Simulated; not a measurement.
## Point defect: C interstitial in ZnS

Theory: DFT PBE, scalar-relativistic, plane waves, PAW. Settings: 420 eV cutoff, 2×2×2 k-mesh, shifted by half a step, Gaussian smearing of 0.01 eV, collinear spin in charge +1, +3 alone.

Host crystal, relaxed:

```
CELL_PARAMETERS angstrom
3.84407 0.00000 0.00000
-1.92203 3.32906 0.00000
0.00000 0.00000 6.30464
ATOMIC_POSITIONS crystal
Zn 0.33333 0.66667 0.00027
Zn 0.66667 0.33333 0.50027
S 0.33333 0.66667 0.37473
S 0.66667 0.33333 0.87473
```

Supercell of 36 atoms, rows in host cell vectors: -2 -1 1; 1 -1 1; 1 2 1. Atoms relax at the host's cell from a start displaced at random by 0.06 Å near the defect, so other minima may exist. The cell is small, so energies carry finite-size errors of tenths of an eV. The host's Kohn–Sham gap is 2.08 eV. Atoms are taken from and returned to the elements' standard states. Charged cells are corrected for image charges with the computed static dielectric tensor (mean 9.2) and aligned with the host's potential at far atoms (alignment terms reach 0.53 eV; the program doubts the alignment in some charges, where it is up to 0.05 eV). No band-filling term is added, and the Fermi level counts from the host's valence band top.

Starting moments were lost in some runs.

Defect: C interstitial set at (0.000, 0.000, 0.429) of the host cell. In charges +3, +2, +1, 0 some atom moved by up to 2.0 Å, so the relaxed defect can differ in kind from the start. Before relaxation its nearest neighbours are 3 S at 2.25 Å, 3 Zn at 2.27 Å.

| charge | E_f at the valence band top (eV) | over the neutral state (eV) | moment (μB) | largest move (Å) | atoms near the site |
| --- | --- | --- | --- | --- | --- |
| +3 | 4.81 | -0.45 | 0.00 | 2.04 | 1 S at 1.53 Å, 1 Zn at 1.98 Å |
| +2 | 4.10 | -1.16 | 0.00 | 2.03 | 1 S at 1.53 Å, 1 Zn at 1.99 Å |
| +1 | 4.34 | -0.93 | 1.00 | 1.67 | 1 S at 1.60 Å, 1 Zn at 2.04 Å, 1 Zn at 2.08 Å |
| 0 | 5.27 | 0.00 | 0.00 | 1.66 | 1 S at 1.68 Å, 2 Zn at 1.98 Å |

Among the charges computed the stable one is +2 at the valence band top, changing to +1 at 0.24 eV, changing to 0 at 0.93 eV. In charge +3 the extra carrier would gain by moving to a band edge of the host, so it isn't bound in the gap. In charge +3 the cell has partly filled bands: a level of the defect may be part filled, the carrier may sit in the host's bands, or levels may cross between the k points, so transitions that involve it are doubtful. Other sites of the defect weren't tried.

Timing: 8 of the runs behind this (inputs of 2 to 37 atoms) took 2.5 s to 2.6 min of wall time each (median 56 s), on 1 to 10 threads of various AMD EPYC and Intel Xeon processors (where recorded). Among them: PBE single point (36 atoms), 5.3 s on 4 threads; PBE relaxation (4 runs, 37 atoms), 86 s to 2.6 min each on 4 threads. Launch command of the longest: `dft run input.yaml --threads 4 --pin off --max-ram 10240MiB --backend cpu --events-out ev --progress --plain --runs-dir out`. The times give a sense of scale, and aren't a controlled comparison. Some machines were shared with other jobs. The program was a development build.
